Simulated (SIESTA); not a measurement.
Sn2Pt:

```xyz
3
Lattice="0.0000 3.2125 3.2125 3.2125 0.0000 3.2125 3.2125 3.2125 0.0000" Properties=species:S:1:pos:R:3 pbc="T T T"
Pt    0.0000    0.0000    0.0000
Sn    4.8187    4.8187    4.8187
Sn    1.6062    1.6062    1.6062
```

| Item | Value |
| --- | --- |
| Program | SIESTA 5.4.2 |
| Task | relaxation of cell and atoms |
| Functional | PBE |
| Potentials or basis | PseudoDojo 0.5 standard (PBE files) |
| Basis | DZP (energy shift 0.003 Ry; two zetas on semicore shells) |
| Grid cutoff | 800 Ry |
| Energy shift | 0.003 Ry |
| k mesh | 5 × 5 × 5 |
| Occupations | fermi-dirac, width 0.05 eV |
| Spin | no spin polarisation |

At the start: pressure 7.7 GPa; volume 22.10 Å³/atom.

How do energy, volume and symmetry change on relaxing?

Over 4 steps the energy falls by 35.7 meV/atom and the volume is 23.77 Å³/atom (+7.6 %); space group Fm-3m (No. 225, to 0.05 Å).

The path:
| step | energy change (eV) | largest force (eV/Å) | pressure (GPa) | volume (Å³) |
| --- | --- | --- | --- | --- |
| 1 | 0.0000 | 0.0000 | 7.69 | 66.31 |
| 2 | -0.0812 | 0.0001 | 3.64 | 68.63 |
| 3 | -0.1002 | 0.0002 | -1.44 | 72.46 |
| 4 | -0.1072 | 0.0002 | -0.08 | 71.32 |

Final structure:
```
Pt Sn
1.0
     0.00007    3.29151    3.29151
     3.29151    0.00007    3.29151
     3.29151    3.29151    0.00007
Pt Sn
1 2
Direct
  0.00000 0.00000 0.00000
  0.75000 0.75000 0.75000
  0.25000 0.25000 0.25000
```

Caveat: short orbitals over semicore shells can move pressures by several GPa; the basis of atomic orbitals isn't converged, which shifts pressures, moduli and gaps.

The PBE cell relaxation behind this (3 atoms in its input) took 4.4 min of wall time on one thread of Arm Neoverse V2. Launch command: `siesta Sn2Pt.fdf > Sn2Pt.out 2>&1`. The host was shared with other jobs.
